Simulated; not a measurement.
**Perturbing WO3**

Base: a Materials Project structure (computed, not necessarily an observed phase), ions relaxed with PBE at fixed cell.

```
W O
1.0
     5.23658    0.00000    0.00000
     0.00000    5.23658    0.00000
     0.00000    0.00000    7.89916
W O
4 12
Direct
  0.00000 0.50000 0.21609
  0.00000 0.50000 0.71609
  0.50000 0.00000 0.28391
  0.50000 0.00000 0.78391
  0.29825 0.29825 0.75000
  0.79825 0.79825 0.25000
  0.29825 0.70175 0.25000
  0.20175 0.20175 0.25000
  0.79825 0.20175 0.75000
  0.70175 0.70175 0.75000
  0.20175 0.79825 0.75000
  0.70175 0.29825 0.25000
  0.00000 0.50000 0.99378
  0.50000 0.00000 0.50622
  0.00000 0.50000 0.49378
  0.50000 0.00000 0.00622
```

Atoms are numbered from 1 in the order listed; like atoms form one site, named after its first atom.

Level of theory: DFT, PBE, plane waves and PAW, scalar-relativistic, 420 eV cutoff, Γ-centred 4×4×3 k-points, Fermi–Dirac smearing 0.02 eV.

Gradients in 10²¹ V/m²:

| site | atoms | V_zz base | η base | V_zz variant | η variant |
| --- | --- | --- | --- | --- | --- |
| W | 1, 2, 3, 4 | 17.51 | 0.00 | 12.52 | 0.66 |
| O5 | 5, 6, 7, 8, 9, … | 4.57 | 0.47 | 4.90 | 0.48 |
| O13 | 13, 14, 15, 16 | 1.71 | 0.00 | 1.63 | 0.32 |

(1) Which change was made?
A. volume scaled by 0.98, ions at fixed fractional positions
B. z stretched by 4 %, ions at fixed fractional positions
C. volume scaled by 1.06, ions at fixed fractional positions
D. x stretched by 2 %, ions at fixed fractional positions

## Answers

(1) D. The largest change of V_zz is on W, from 17.51 to 12.52. In per cent, |V_zz| changes by -28 on W, -4 to +7 on O (all sites that start above 0.5). Where |V_zz| stays above 0.1, η moves most on W, from 0.00 to 0.66.

Without spin–orbit coupling the gradients at and beside W can be off by some per cent, at some sites by more.
For the variant: The atoms aren't relaxed in the changed cell (largest force 0.3 eV/Å).

Time and hardware: 5 timed runs behind this (inputs of 16 atoms) took 32 to 72 s of wall time each (median 37 s), on one thread of Arm Neoverse N1. Launch command: `dft run input.yaml --threads 1 --pin off --max-ram 3072MiB --backend cpu --events-out ev --progress --plain --runs-dir out`. The hosts were shared, so the times are rough. The program was a development build.
